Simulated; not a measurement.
Set up this calculation, as the native input.

- Task: relaxation of cell and atoms
- Functional: PBEsol
- Potentials or basis: built-in PAW
- Cutoff: 420 eV (not typed: the program's choice for these potentials)
- k mesh: 6 × 6 × 4
- Occupations: fermi-dirac, width 0.05 eV
- Spin: no spin polarisation
- Target pressure: 30 GPa
- Target pressure (GPa): 30

The system is Sb.

```
CELL_PARAMETERS angstrom
4.52770 0.00000 0.00000
0.00000 4.42110 0.00000
-1.32052 0.00000 6.36435
ATOMIC_POSITIONS crystal
Sb 0.33993 0.25000 0.68367
Sb 0.93664 0.75000 0.76276
Sb 0.06336 0.25000 0.23724
Sb 0.66007 0.75000 0.31633
```

This isn't the form of Sb at room conditions, which is rhombohedral.

One way to write it, as run:

input.yaml

```yaml
crystal:
  lattice:
    - [4.5277, 0.0, 0.0]
    - [0.0, 4.4211, 0.0]
    - [-1.320519, 0.0, 6.364348]
  atoms:
    - { symbol: Sb, position: [0.33993, 0.25, 0.68367] }
    - { symbol: Sb, position: [0.936638, 0.75, 0.762758] }
    - { symbol: Sb, position: [0.063362, 0.25, 0.237242] }
    - { symbol: Sb, position: [0.66007, 0.75, 0.31633] }
hamiltonian:
  xc: pbesol
  pseudopotentials: { kind: paw }
kpoints:
  mp_grid: { grid: [6, 6, 4] }
scf:
  occupations: { method: fermi_dirac, width: 0.05 }
output:
  forces: true
  stress: true
  eigenvalues: true
relax:
  f_tol: 0.01
  max_steps: 40
  cell: { stress_tol: 0.05, p_target: 30.0 }
```

Potentials or basis: built-in PAW.

The run is started by

```console
$ dft run input.yaml --threads 2 --pin off --max-ram 5632MiB --backend cpu --events-out ev --progress --plain --runs-dir out
```

Results of the run:

* Relaxed volume: 20.30 Å³/atom
* Relaxed cell: a = 3.034 Å, b = 4.937 Å, c = 5.471 Å, α = 90.00°, β = 97.68°, γ = 90.00°
* Space group after relaxing (to 0.05 Å): C2/m (No. 12)
* Energy change on relaxing (the enthalpy is what falls): +458.1 meV/atom
* Ionic steps: 26
* Pressure after relaxing: 30.0 GPa
* Band gap on the k mesh: none (metal or under the smearing width)

Caveat: the volume moved by over 15 %; the plane-wave basis is chosen anew once the cell has moved, so the energies of steps on either side of that aren't comparable; the PAW data sets come from PBE, with cores solved anew for the run's functional, which leaves a small shift of forces and pressure.

Wall time 2.8 min on 2 threads of Intel(R) Xeon(R) Platinum 8259CL CPU @ 2.50GHz (Skylake/Cascade Lake) (shared host), peak memory 0.58 GiB.
